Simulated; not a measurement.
# IrO2: strain and displacement

```
Ir O
1.0
     4.49900    0.00000    0.00000
     0.00000    4.49900    0.00000
     0.00000    0.00000    3.14600
Ir O
2 4
Direct
  0.00000 0.00000 0.00000
  0.50000 0.50000 0.50000
  0.31100 0.31100 0.00000
  0.18900 0.81100 0.50000
  0.68900 0.68900 0.00000
  0.81100 0.18900 0.50000
```

Atom numbers follow the list: Ir1, Ir2, O3, O4, O5, O6.

The conventional cell has a = 4.499 Å, b = 4.499 Å, c = 3.146 Å, α = 90.00°, β = 90.00°, γ = 90.00°. Ir (atom 1) is surrounded by 6 O at 1.98 Å. Around O (atom 3) lie 3 Ir at 1.98 Å.

The geometry is COD entry 1538153, unchecked; take it as a test cell. It is an old determination, and later ones may differ.

No spin–orbit coupling, which matters for the heavy atoms here.

These are results of DFT, PBEsol, all-electron LAPW, scalar-relativistic, not measurements.

Numerical set-up: a Γ-centred 8×8×11 k mesh, Fermi–Dirac smearing of 0.05 eV, basis error target 0.5 meV/atom, no spin polarisation.

The unchanged cell is at -1.84 GPa.

In a metal, stresses and small energies carry noise from the k mesh.

x, y and z are the Cartesian axes of the cell as listed; fractional coordinates follow a strain, and an engineering shear is twice the off-diagonal strain component.

One change gave: energy change +2 meV/atom; stress change (xx, yy, zz, yz, xz, xy) 0.09, 0.09, 0.11, -1.75, -1.75, -2.13 GPa, compression positive; change of the force on O3 (-0.012, -0.012, 0.223) eV/Å. Which change was it?
A. equal xy, yz and zx engineering shear strains of -1 %
B. equal xy, yz and zx engineering shear strains of +3 %
C. equal xy, yz and zx engineering shear strains of +2 %
D. equal xy, yz and zx engineering shear strains of -3 %
E. equal xy, yz and zx engineering shear strains of -2 %
F. equal xy, yz and zx engineering shear strains of +1 %

F. For equal xy, yz and zx engineering shear strains of -2 %: energy change +8 meV/atom; stress change (xx, yy, zz, yz, xz, xy) 0.35, 0.35, 0.47, 3.65, 3.65, 4.42 GPa, compression positive; change of the force on O3 (-0.002, -0.002, -0.477) eV/Å. For equal xy, yz and zx engineering shear strains of +3 %: energy change +16 meV/atom; stress change (xx, yy, zz, yz, xz, xy) 0.78, 0.78, 0.98, -5.09, -5.09, -6.25 GPa, compression positive; change of the force on O3 (-0.061, -0.061, 0.644) eV/Å. For equal xy, yz and zx engineering shear strains of -3 %: energy change +18 meV/atom; stress change (xx, yy, zz, yz, xz, xy) 0.78, 0.78, 1.09, 5.54, 5.54, 6.72 GPa, compression positive; change of the force on O3 (-0.017, -0.017, -0.733) eV/Å. For equal xy, yz and zx engineering shear strains of -1 %: energy change +2 meV/atom; stress change (xx, yy, zz, yz, xz, xy) 0.09, 0.09, 0.12, 1.80, 1.80, 2.18 GPa, compression positive; change of the force on O3 (0.003, 0.003, -0.233) eV/Å. For equal xy, yz and zx engineering shear strains of +2 %: energy change +7 meV/atom; stress change (xx, yy, zz, yz, xz, xy) 0.34, 0.34, 0.44, -3.44, -3.44, -4.21 GPa, compression positive; change of the force on O3 (-0.032, -0.032, 0.437) eV/Å.

Time and hardware: 7 timed runs behind this (inputs of 6 atoms) needed 4.4 to 5.6 min of wall time each (median 5.3 min), on 2 threads of various Arm Neoverse and Intel Xeon processors. Launch command: `dft run input.yaml --threads 2 --pin off --max-ram 8192MiB --backend cpu --events-out ev --progress --plain --runs-dir out`. The hosts were shared, so the times are rough. The program was a development build.
